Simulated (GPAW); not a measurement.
# V (Im-3m) in GPAW: notebook, part 2 of 2

GPAW 26.7.0. Earlier steps stand in the parts before.

## Step 4: Relaxation of cell and atoms, LDA, collinear spin, ferromagnetic start

Contents of run.py:

```python
from ase.filters import FrechetCellFilter
from ase.io import read, write
from ase.optimize import FIRE
from gpaw import GPAW, PW

atoms = read('V.xyz')
atoms.set_initial_magnetic_moments([2.0])

calc = GPAW(mode=PW(600),
            xc='LDA',
            kpts={'size': (12, 12, 12), 'gamma': True},
            occupations={'name': 'fermi-dirac', 'width': 0.05},
            nbands=15,
            convergence={'density': 1e-05, 'forces': 0.0001},
            maxiter=150,
            txt='gpaw.txt')
atoms.calc = calc
opt = FIRE(FrechetCellFilter(atoms), trajectory='relax.traj', logfile='-')
done = opt.run(fmax=0.02, steps=40)
calc.write('gs.gpw')
write('result.traj', atoms)
print('Converged:', done)
print('Cell:', atoms.cell.cellpar().round(4))
print('Volume:', round(atoms.get_volume(), 4))
print(atoms.get_scaled_positions().round(5))
```

Contents of V.xyz:

```xyz
1
Lattice="-1.5143500000 1.5143500000 1.5143500000 1.5143500000 -1.5143500000 1.5143500000 1.5143500000 1.5143500000 -1.5143500000" Properties=species:S:1:pos:R:3 pbc="T T T"
V      0.0000000000      0.0000000000      0.0000000000
```

Potentials or basis: the program's PAW data sets (release 1.2.1) made for this functional, pw.

On the command line:

```
OMP_NUM_THREADS=1 python run.py
```

It converged, with:

```
Free energy                            : -9.5557 eV
Relaxed volume                         : 12.55 Å³/atom
Relaxed cell                           : a = 2.536 Å, b = 2.536 Å, c = 2.536 Å, α = 109.47°, β = 109.47°, γ = 109.47°
Space group after relaxing (to 0.05 Å) : Im-3m (No. 229)
Energy gained by relaxing              : 77.9 meV/atom
Ionic steps                            : 7
Pressure after relaxing                : 0.0 GPa
Band gap on the k mesh                 : none (metal or under the smearing width)
Net moment                             : 0.00 μB per cell
```

Step by step:
| step | energy change (eV) | largest force (eV/Å) | pressure (GPa) | volume (Å³) |
| --- | --- | --- | --- | --- |
| 1 | 0.0000 | 0.0000 | -17.10 | 13.89 |
| 2 | -0.0523 | 0.0000 | -10.39 | 13.29 |
| 3 | -0.0768 | 0.0000 | 2.77 | 12.38 |
| 4 | -0.0771 | 0.0000 | 2.43 | 12.40 |
| 5 | -0.0775 | 0.0000 | 1.80 | 12.44 |
| 6 | -0.0778 | 0.0000 | 0.95 | 12.49 |
| 7 | -0.0779 | 0.0000 | 0.01 | 12.55 |

Final structure:
```yaml
crystal:
  lattice:
    - [-1.46399, 1.46399, 1.46399]
    - [1.46399, -1.46399, 1.46399]
    - [1.46399, 1.46399, -1.46399]
  atoms:
    - { symbol: V, position: [0.00000, 0.00000, 0.00000] }
```

Levels at points of the mesh, in eV from the Fermi level:
Spin up:
| k point | band 4 | band 5 | band 6 | band 7 | band 8 | band 9 |
| --- | --- | --- | --- | --- | --- | --- |
| (0.00, 0.00, 0.00) | -36.52 | -6.65 | 0.41 | 0.41 | 0.41 | 2.58 |
| (0.50, 0.50, 0.00) | -36.54 | -3.38 | -1.27 | 1.98 | 2.61 | 2.99 |
| (0.50, 0.50, 0.50) | -37.29 | -3.31 | -3.31 | 4.11 | 4.11 | 4.11 |
Spin down:
| k point | band 3 | band 4 | band 5 | band 6 | band 7 | band 8 | band 9 | band 10 |
| --- | --- | --- | --- | --- | --- | --- | --- | --- |
| (0.00, 0.00, 0.00) | -36.52 | -36.52 | -6.65 | 0.41 | 0.41 | 0.41 | 2.58 | 2.58 |
| (0.50, 0.50, 0.00) | -36.87 | -36.54 | -3.38 | -1.27 | 1.98 | 2.61 | 2.99 | 4.56 |
| (0.50, 0.50, 0.50) | -37.29 | -37.29 | -3.31 | -3.31 | 4.11 | 4.11 | 4.11 | 10.90 |

Caveat: each step starts from the last one's moments, so a moment once lost doesn't come back; the real-space grid changes only in steps as the cell moves. LDA usually gives volumes a few per cent too small.

## Step 5: Relaxation of cell and atoms, PBEsol, collinear spin, ferromagnetic start

run.py: that of step 4 with these lines changed.

```diff
@@ -3,3 +3,5 @@
 from ase.optimize import FIRE
-from gpaw import GPAW, PW
+from gpaw import GPAW, PW, setup_paths
+
+setup_paths.insert(0, '.')
 
@@ -9,3 +11,3 @@
 calc = GPAW(mode=PW(600),
-            xc='LDA',
+            xc='PBEsol',
             kpts={'size': (12, 12, 12), 'gamma': True},
@@ -18,3 +20,3 @@
 opt = FIRE(FrechetCellFilter(atoms), trajectory='relax.traj', logfile='-')
-done = opt.run(fmax=0.02, steps=40)
+done = opt.run(fmax=0.01, steps=40)
 calc.write('gs.gpw')
```

V.xyz is that of step 4.

Potentials or basis: PAW data sets generated in the run's folder for this functional, pw.

On the command line:

```
gpaw-setup -f PBEsol V
OMP_NUM_THREADS=1 python run.py
```

The run converged. Its results:

```
Free energy                            : -9.1431 eV
Relaxed volume                         : 13.05 Å³/atom
Relaxed cell                           : a = 2.569 Å, b = 2.569 Å, c = 2.569 Å, α = 109.47°, β = 109.47°, γ = 109.47°
Space group after relaxing (to 0.05 Å) : Im-3m (No. 229)
Energy gained by relaxing              : 29.5 meV/atom
Ionic steps                            : 7
Pressure after relaxing                : 0.0 GPa
Band gap on the k mesh                 : none (metal or under the smearing width)
Net moment                             : 0.00 μB per cell
```

The path:
```tsv
step	energy change (eV)	largest force (eV/Å)	pressure (GPa)	volume (Å³)
1	0.0000	0.0000	-10.72	13.89
2	-0.0203	0.0000	-6.24	13.51
3	-0.0288	0.0000	1.77	12.93
4	-0.0290	0.0000	1.56	12.95
5	-0.0292	0.0000	1.16	12.97
6	-0.0294	0.0000	0.63	13.01
7	-0.0295	0.0000	0.04	13.05
```

Final structure:
```yaml
crystal:
  lattice:
    - [-1.48306, 1.48306, 1.48306]
    - [1.48306, -1.48306, 1.48306]
    - [1.48306, 1.48306, -1.48306]
  atoms:
    - { symbol: V, position: [0.00000, 0.00000, 0.00000] }
```

Levels at points of the mesh, in eV from the Fermi level:
Spin up:
```tsv
k point	band 2	band 3	band 4	band 5	band 6	band 7	band 8	band 9	band 10	band 11
(0.00, 0.00, 0.00)	-36.81	-36.81	-36.81	-6.63	0.43	0.43	0.43	2.50	2.50	21.05
(0.50, 0.50, 0.00)	-37.80	-37.11	-36.81	-3.24	-1.16	1.76	2.52	2.89	4.35	10.65
(0.50, 0.50, 0.50)	-37.48	-37.48	-37.48	-3.11	-3.11	3.93	3.93	3.93	10.50	10.50
```
Spin down:
```
           k point  band 2  band 3  band 4  band 5  band 6  band 7  band 8  band 9  band 10  band 11
(0.00, 0.00, 0.00)  -36.81  -36.81  -36.81   -6.63    0.43    0.43    0.43    2.50     2.50    21.05
(0.50, 0.50, 0.00)  -37.80  -37.11  -36.81   -3.24   -1.16    1.76    2.52    2.89     4.35    10.65
(0.50, 0.50, 0.50)  -37.48  -37.48  -37.48   -3.11   -3.11    3.93    3.93    3.93    10.50    10.50
```

Caveat: each step starts from the last one's moments, so a moment once lost doesn't come back; the real-space grid changes only in steps as the cell moves.

## Step 6: The runs side by side

```csv
task,level,potentials or basis,cell,smearing,optimizer,fmax,max steps,convergence,gap on the mesh (eV),pressure (GPa),moment (μB),relaxed volume (Å³/atom)
single point,PBE,"GPAW PAW data sets (gpaw-data 1.2.1), pw",as given,gaussian 0.011 eV,-,-,-,-,none,-4.2,0.10,-
relaxation of cell and atoms,PBE,"GPAW PAW data sets (gpaw-data 1.2.1), pw",relaxed,fermi-dirac 0.05 eV,BFGS,0.02 eV/Å,100,density=1e-05 forces=0.0001,none,0.0,0.00,13.55
relaxation of cell and atoms,LDA,"the program's PAW data sets (release 1.2.1) made for this functional, pw",relaxed,fermi-dirac 0.05 eV,FIRE,0.02 eV/Å,40,density=1e-05 forces=0.0001,none,0.0,0.00,12.55
relaxation of cell and atoms,PBEsol,"PAW data sets generated in the run's folder for this functional, pw",relaxed,fermi-dirac 0.05 eV,FIRE,0.01 eV/Å,40,density=1e-05 forces=0.0001,none,0.0,0.00,13.05
```

Alike in all rows: spin collinear, ferromagnetic start; k mesh 12 × 12 × 12; cutoff (eV) 600.

Caveats: each step starts from the last one's moments, so a moment once lost doesn't come back (some runs); the real-space grid changes only in steps as the cell moves (some runs).

Total energies depend on the potentials used, so only differences within one code and one set of settings carry meaning.
